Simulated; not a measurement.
Runs of the program on MnAu. Symmetry: P4/mmm, No. 123, tetragonal system. The conventional cell has a = 3.189 Å, b = 3.189 Å, c = 3.310 Å, α = 90.00°, β = 90.00°, γ = 90.00°. Around Au (site symmetry 4/mmm) lie 8 Mn at 2.80 Å and 4 Au at 3.19 Å. Mn (site symmetry 4/mmm) is surrounded by 8 Au at 2.80 Å and 4 Mn at 3.19 Å. The cell comes from a database or a generator and needn't be the stable form of this composition.

```tsv
task	level	spin	cell	gap on the mesh (eV)	pressure (GPa)	moment (μB)
single point	PBEsol0	collinear, ferromagnetic start	as given	none	(a)	4.53
relaxation of cell and atoms	PBEsol0	collinear, ferromagnetic start	relaxed	none	0.0	4.53
single point	PBE0	non-collinear, ferromagnetic start, SOC	as given	none	0.6	-
single point	B3LYP	collinear, ferromagnetic start	as given	none	6.8	4.53
single point	PBE0	collinear, ferromagnetic start	as given	none	1.4	4.53
```

Alike in all rows: potentials or basis built-in PAW; k mesh 4 × 4 × 4; cutoff (eV) 420; smearing fermi-dirac 0.05 eV; the mesh is coarse, so values aren't converged.

Question: Estimate the missing entries.

Answer: (a) -3.0.

Caveats: all runs use coarse meshes; the magnetic or orbital state may not be the lowest; the PAW data sets come from PBE, with cores solved anew for the run's functional, which leaves a small shift of forces and pressure; the thresholds are loose for stress (some runs); the plane-wave basis is chosen anew once the cell has moved, so the energies of steps on either side of that aren't comparable (some runs); moments are unreliable in this version under spin-orbit coupling with a hybrid or U, so they aren't listed (some runs).

A k mesh can miss the band edges, and rows without SOC leave out spin-orbit coupling on Au.

A gap of «none» marks a metal or a gap under the smearing width.

Timing: 5 timed runs behind this (inputs of 2 atoms) took 13 to 51 s of wall time each (median 27 s), on 2 threads of AMD EPYC 7R13 (Zen 3) or Arm Neoverse V1, plus one NVIDIA H100 GPU for 4 of the runs. Among them: PBE0 single point, 13 s on one NVIDIA H100 GPU, with 2 threads; PBEsol0 cell relaxation, 51 s on one NVIDIA H100 GPU, with 2 threads. This isn't a like-for-like benchmark. The hosts were shared, and the program was a development build.
